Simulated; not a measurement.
How much do the gradients of H4PbI3N depend on the method?

Cell: a refined structure from the COD, ions relaxed with PBE at fixed cell.

Space group Pnma (No. 62); a = 10.3029, b = 4.7411, c = 17.2880 Å.

```
site  Wyckoff  site symmetry       x       y       z
  H1       4c            .m.  0.0290  0.7500  0.7182
  H5       4c            .m.  0.9884  0.7500  0.6236
  H9       8d              1  0.8949  0.9264  0.6907
  Pb       4c            .m.  0.6602  0.7500  0.4345
 I21       4c            .m.  0.4574  0.2500  0.3887
 I25       4c            .m.  0.7696  0.7500  0.2649
 I29       4c            .m.  0.8472  0.2500  0.4948
   N       4c            .m.  0.9521  0.7500  0.6798
```

One atom of each set is listed.

First run. All values are calculated (DFT, PBE, plane waves and PAW, scalar-relativistic, 420 eV cutoff, Γ-centred 3×6×2 k-points, Fermi–Dirac smearing 0.02 eV), not measured.

| site | V_zz (10²¹ V/m²) | η |
| --- | --- | --- |
| H1 | 3.02 | 0.01 |
| H5 | 2.79 | 0.00 |
| H9 | 2.80 | 0.01 |
| Pb | 4.50 | 0.84 |
| I21 | -2.83 | 0.40 |
| I25 | 17.45 | 0.61 |
| I29 | -15.26 | 0.37 |
| N | 0.19 | 0.96 |

Second run. The same atoms and settings, except that the functional is r2SCAN and the cutoff is 500 eV.

Problem. Given the first result, estimate the second.

Solution. 

```json
{"site": "H1", "V_zz": "2.95", "η": "0.01", "change of V_zz": "-0.07"}
{"site": "H5", "V_zz": "2.72", "η": "0.00", "change of V_zz": "-0.07"}
{"site": "H9", "V_zz": "2.73", "η": "0.00", "change of V_zz": "-0.07"}
{"site": "Pb", "V_zz": "4.53", "η": "0.90", "change of V_zz": "+0.03"}
{"site": "I21", "V_zz": "-2.37", "η": "0.89", "change of V_zz": "+0.46"}
{"site": "I25", "V_zz": "16.54", "η": "0.65", "change of V_zz": "-0.91"}
{"site": "I29", "V_zz": "-14.52", "η": "0.40", "change of V_zz": "+0.74"}
{"site": "N", "V_zz": "0.19", "η": "0.89", "change of V_zz": "0.00"}
```

The largest change of V_zz is on I25, from 17.45 to 16.54. The whole tensor moves most on I29, by 1.42 along its most changed direction. In per cent, |V_zz| changes by -2 on H, +1 on Pb, -16 to -5 on I (all sites that start above 0.5). Where |V_zz| stays above 0.1, η moves most on I21, from 0.40 to 0.89.

Spin–orbit coupling is left out, which by the program's warning shifts gradients at and beside Pb by some per cent, and by up to a factor of two. The lattice is static: at room temperature ammonium may turn and average the couplings of its hydrogen. The database positions were far from equilibrium, so the relaxed structure may not be the compound's real one.
For the second run: The largest force is 0.4 eV/Å, so the atoms aren't at the calculated equilibrium and relaxing them would move these values. With these PAW files V_zz is typically within 2 to 3 % of all-electron values, but misses above 10 % occur on I.

Of two timed runs behind this (inputs of 36 atoms), the shorter needed 2.4 min of wall time and the longer 8.3 min, on 4 threads of Arm Neoverse V1. Launch command: `dft run input.yaml --threads 4 --pin off --max-ram 8192MiB --backend cpu --events-out ev --progress --plain --runs-dir out`. The hosts were shared, so the times are rough. The program was a development build.
